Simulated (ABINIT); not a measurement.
Crystal: CaF2 (Fluorite).

```
Ca F
1.0
     0.00000    2.73100    2.73100
     2.73100    0.00000    2.73100
     2.73100    2.73100    0.00000
Ca F
1 2
Direct
  0.00000 0.00000 0.00000
  0.75000 0.75000 0.75000
  0.25000 0.25000 0.25000
```

Base run:

- Program: ABINIT 10.8.3 (patched build)
- Functional: PBE-EpsX
- Potentials or basis: SPMS NC PBE v1.0
- Cutoff: 952 eV
- k mesh: 6 × 6 × 6
- Occupations: fermi-dirac, width 0.05 eV
- Spin: no spin polarisation

Its results: band gap on the k mesh 12.26 eV, indirect (least direct gap 12.55 eV).

The run is repeated on the same cell with these changes: functional from PBE-EpsX to PBE; potentials or basis from SPMS NC PBE v1.0 to PseudoDojo NC SR PBE v0.4.1 standard. What comes out?

Band gap on the k mesh 7.33 eV, indirect (least direct gap 7.59 eV).

Caveats: exact exchange is summed on a coarse mesh, which widens gaps by tenths of an eV (some runs).

A k mesh can miss the band edges.

Wall-clock times with 3 atoms in the input: PBE single point, 8.3 s; PBE-EpsX single point, 31 min. They ran on 4 MPI ranks of Arm Neoverse V1. The times give a sense of scale, and aren't a controlled comparison. The hosts were shared with other jobs, which can slow a run.
